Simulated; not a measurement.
**CaHg: frozen-core PAW against all-electron methods**

```
Ca Hg
1.0
     3.75465    0.00000    0.00000
     0.00000    3.75465    0.00000
     0.00000    0.00000    3.75465
Ca Hg
1 1
Cartesian
  0.0000 0.0000 0.0000
  1.8773 1.8773 1.8773
```

Atoms are numbered in the order listed.

Structure from Materials Project entry mp-11286 (possibly hypothetical), not relaxed further.

No spin–orbit coupling, which matters for the heavy atoms here.

All numbers are computed: DFT, PBEsol, PAW with the program's default frozen-core files, scalar-relativistic; DFT, PBEsol, all-electron PAW with datasets made for the crystal, scalar-relativistic; DFT, PBEsol, all-electron LAPW, scalar-relativistic.

For PAW: a Γ-centred 9×9×9 k mesh, Fermi–Dirac smearing of 0.08 eV, cutoff 420 eV, no spin polarisation; the PAW files were made with PBE, and the program remakes their frozen cores for this functional. The crystal-made all-electron datasets (AE datasets) take a cutoff of 260 eV at this cell. LAPW targets a basis error of 0.25 meV/atom. The runs share mesh, smearing and spin set-up. Plane-wave (PAW) pressures include the program's estimate of the Pulay term.

Stress and pressure are positive in compression.

Levels count from the Fermi level.

```tsv
quantity	PAW	AE datasets	LAPW
pressure (GPa)	-1.09	-1.10	-1.10
highest filled level at X (eV)	-2.836	-2.836	-2.836
lowest empty level at X (eV)	1.670	1.670	1.670
highest filled level at Γ (eV)	-6.996	-6.995	-6.996
lowest empty level at Γ (eV)	1.745	1.745	1.745
highest filled level at M (eV)	-0.496	-0.496	-0.496
lowest empty level at M (eV)	1.637	1.637	1.637
```

Cost: 3 timed runs behind this (inputs of 2 atoms) needed 10 to 12 s of wall time each, on one thread (processor not recorded). The program was a development build.
